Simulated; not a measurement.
# What a change of settings does to a run on LiHg

The cell is COD entry 9008816, as deposited and not checked against the literature; nothing was relaxed.

First run: DFT, PBE, all-electron LAPW, Dirac equation with spin-orbit coupling.

Command: `dft run input.yaml --threads 1 --pin off --max-ram 2048MiB --backend cpu --events-out ev --progress --plain --runs-dir out` The run took 3 min on 1 thread of Arm Neoverse V1, on a shared host.

```yaml
crystal:
  lattice:
    - [3.287, 0.0, 0.0]
    - [0.0, 3.287, 0.0]
    - [0.0, 0.0, 3.287]
  atoms:
    - { symbol: Li, position: [0.0, 0.0, 0.0] }
    - { symbol: Hg, position: [0.5, 0.5, 0.5] }
kpoints:
  mp_grid: { grid: [12, 12, 12] }
  band_path:
    path:
      - [0.0, 0.0, 0.0]
      - [0.0, 0.5, 0.0]
      - [0.5, 0.5, 0.0]
      - [0.0, 0.0, 0.0]
      - [0.5, 0.5, 0.5]
      - [0.0, 0.5, 0.0]
      - [0.5, 0.5, 0.5]
      - [0.5, 0.5, 0.0]
    npoints: 5
scf:
  occupations: { method: fermi_dirac, width: 0.05 }
hamiltonian:
  xc: pbe
  pseudopotentials: { kind: all_electron, lapw: { basis_error: 0.00025 } }
output:
  forces: true
  stress: true
  eigenvalues: true
magnetization:
  noncollinear: true
  spin_orbit: true
```

Result: converged; pressure 0.92 GPa; 9 SCF iterations.

The input is then changed:

```diff
@@ -8,5 +8,5 @@
     - { symbol: Hg, position: [0.5, 0.5, 0.5] }
 kpoints:
-  mp_grid: { grid: [12, 12, 12] }
+  mp_grid: { grid: [15, 15, 15] }
   band_path:
     path:
@@ -32,3 +32,5 @@
   noncollinear: true
   spin_orbit: true
+basis:
+  xc_grid: 4
```

**Question.** What does the second run give?

**Answer.** It converged; energy at zero smearing -1.0 meV/atom from the first run; pressure 1.00 GPa; 9 SCF iterations.

The results part of its log:

```
SCF 1 converged in 9 iterations: F = -535110.440108 eV  dr2 = 4.11e-9
NSCF: frozen V_eff on 36 k-points
SCF converged after 9 iterations
Magnetization: |M| = 0.0000 μB,  M = (+0.0000, +0.0000, +0.0000) μB
Absolute magnetization: 0.0000 μB (∫|m|)
  site 0: m = (+0.0000, +0.0000, +0.0000) μB, |m| = 0.0000 μB  (R = 1.20 Å)
  site 1: m = (+0.0000, +0.0000, +0.0000) μB, |m| = 0.0000 μB  (R = 1.64 Å)
Free energy (F): -535110.440108 eV
Harris-Foulkes:  -535110.440108 eV  (|F-HF|=5.82e-10)
Internal energy: -535110.435216 eV  (E = F + TS)
E sigma→0 (E₀):  -535110.437662 eV
Entropy (-TS):   -0.004892 eV (-2.446 meV/atom)
Fermi energy:    13.162573 eV
--- Per-component energies (eV) ---
  E_band       = -1605.423404
  E_kinetic    = 616854.385450
  E_xc         = -10220.719836
  E_electrostatic = -1141744.100830  (all electrons and nuclei)
  E_smearing   = -0.004892  (= −TS)
  E_closure    = 0.000000  (closes the sum)
  Σ components = -535110.440108   (vs F -535110.440108, Δ=0.00e0)
  Basis errors (estimates in eV, not in F): energy 3.6e-5 per atom: plane waves 2.9e-5 (2.2e-5 summed), levels above the bands 3.6e-53, relativity 2.1e-8, radial functions 6.5e-6, core shells 5.7e-8; eigenvalues (radial functions only) 2.2e-6; not estimated: angular momenta, meshes, grids; target (lapw.basis_error) 2.5e-4; muffin-tin radii Li 1.203 Å, Hg 1.643 Å
--- Forces (eV/Å), atoms counted from 1 ---
  atom   1  Li    -0.00000000    -0.00000000     0.00000000
  atom   2  Hg     0.00000000     0.00000000     0.00000000
  max |Σ_I F_I| component: 2.04e-27 eV/Å
--- Stress (GPa, compression-positive) ---
        0.999683      -0.000000       0.000000
       -0.000000       0.999683       0.000000
        0.000000       0.000000       0.999683
  P = ⅓ Tr σ = 0.9997 GPa (9.997 kbar)
--- Band table (eV; the first three rows and the last of 120) ---
  k-point 0: bands = ["-101.8449", "-101.8449", "-82.0273", "-82.0273", "-82.0238", "-82.0238", "-82.0238", "-82.0238", "-77.8350", "-77.8350", "-77.8319", "-77.8319", "-77.8319", "-77.8319", "-77.8300", "-77.8300", "-63.9054", "-63.9054", "-45.6119", "-45.6119", "-45.6119", "-45.6119", "-33.1014", "-33.1014", "4.7701", "4.7701", "4.7701", "4.7701", "5.0544", "5.0544", "6.6921", "6.6921", "6.6921", "6.6921", "7.3010", "7.3010", "17.5848", "17.5848", "18.7267", "18.7267", "18.7267", "18.7267", "23.5703", "23.5703", "23.5703", "23.5703"]
  k-point 1: bands = ["-101.8449", "-101.8449", "-82.0273", "-82.0273", "-82.0238", "-82.0238", "-82.0238", "-82.0238", "-77.8350", "-77.8350", "-77.8319", "-77.8319", "-77.8319", "-77.8319", "-77.8300", "-77.8300", "-63.9054", "-63.9054", "-45.6125", "-45.6125", "-45.6118", "-45.6118", "-33.1012", "-33.1012", "4.7721", "4.7721", "4.7835", "4.7835", "5.1164", "5.1164", "6.6871", "6.6871", "6.6900", "6.6900", "7.2866", "7.2866", "17.4437", "17.4437", "18.4874", "18.4874", "18.8222", "18.8222", "23.5581", "23.5581", "23.9173", "23.9173"]
  k-point 2: bands = ["-101.8449", "-101.8449", "-82.0273", "-82.0273", "-82.0238", "-82.0238", "-82.0238", "-82.0238", "-77.8350", "-77.8350", "-77.8319", "-77.8319", "-77.8319", "-77.8319", "-77.8300", "-77.8300", "-63.9056", "-63.9056", "-45.6141", "-45.6141", "-45.6117", "-45.6117", "-33.1008", "-33.1008", "4.7778", "4.7778", "4.8041", "4.8041", "5.3134", "5.3134", "6.6817", "6.6817", "6.6827", "6.6827", "7.2484", "7.2484", "16.6675", "16.6675", "18.4597", "18.4597", "19.1038", "19.1038", "23.5221", "23.5221", "24.1583", "24.1583"]
  k-point 119: bands = ["-101.8442", "-101.8442", "-82.0273", "-82.0273", "-82.0238", "-82.0238", "-82.0238", "-82.0238", "-77.8350", "-77.8350", "-77.8319", "-77.8319", "-77.8319", "-77.8319", "-77.8300", "-77.8300", "-63.9097", "-63.9097", "-45.6291", "-45.6291", "-45.6291", "-45.6291", "-33.0927", "-33.0927", "4.7715", "4.7715", "4.7733", "4.7733", "6.0979", "6.0979", "7.3137", "7.3137", "7.3213", "7.3213", "13.7341", "13.7341", "14.8007", "14.8007", "16.1191", "16.1191", "16.2494", "16.2494", "18.5298", "18.5298", "18.5788", "18.5788"]
```
